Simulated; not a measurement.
Independent-particle absorption of AgI (P4/nmm, a = 4.391 Å, b = 4.391 Å, c = 6.240 Å, α = 90.00°, β = 90.00°, γ = 90.00°), no local fields or excitons, 0.1 eV broadening. All numbers below come from DFT PBE+D3(BJ), scalar-relativistic, plane waves, PAW.

Cutoff 420 eV; k points 6×6×6 on the computed 4-atom cell (Γ-centred); Gaussian smearing, width 0.02 eV; no spin polarisation. The spectrum is summed on a 9×9×9 mesh.

```xyz
4
Lattice="4.3909 0.0000 0.0000 0.0000 4.3909 0.0000 0.0000 0.0000 6.2401" Properties=species:S:1:pos:R:3 pbc="T T T"
Ag    0.0000    0.0000    0.0000
Ag    2.1954    2.1954    0.0000
I     2.1954    0.0000    1.8732
I     0.0000    2.1954    4.3669
```

photon energy (eV), ε2,xx and a bar:
```
      0.0       0.00
      0.4       0.00
      0.6       0.00
      1.0       0.00
      1.4       0.75 ##
      1.6       0.98 ##
      2.0       1.07 ##
      2.2       1.11 ##
      2.6       1.34 ###
      3.0       4.57 ##########
      3.2       4.82 ##########
      3.6       2.69 ######
      4.0       2.47 #####
      4.2       2.72 ######
      4.6       4.90 ###########
      4.8       3.95 #########
      5.2       5.48 ############
      5.6       8.09 #################
      5.8      11.99 ##########################
      6.2      13.94 ##############################
      6.6      10.05 ######################
      6.8       8.55 ##################
      7.2       7.05 ###############
      7.4       6.83 ###############
      7.8       4.79 ##########
      8.2       3.45 #######
      8.4       3.04 #######
      8.8       2.54 #####
      9.2       2.25 #####
      9.4       2.12 #####
      9.8       1.86 ####
     10.0       1.80 ####
     10.4       1.74 ####
     10.8       1.78 ####
     11.0       1.76 ####
     11.4       1.66 ####
```

The strongest peak lies near 6.2 eV. ε∞ (xx, yy, zz) = 6.5, 6.5, 7.1.

This form isn't the usual stable structure of the compound.

Cost: 1 run of about 1.4 core-minutes, on Intel Xeon 6975P-C (Granite Rapids) (shared hosts).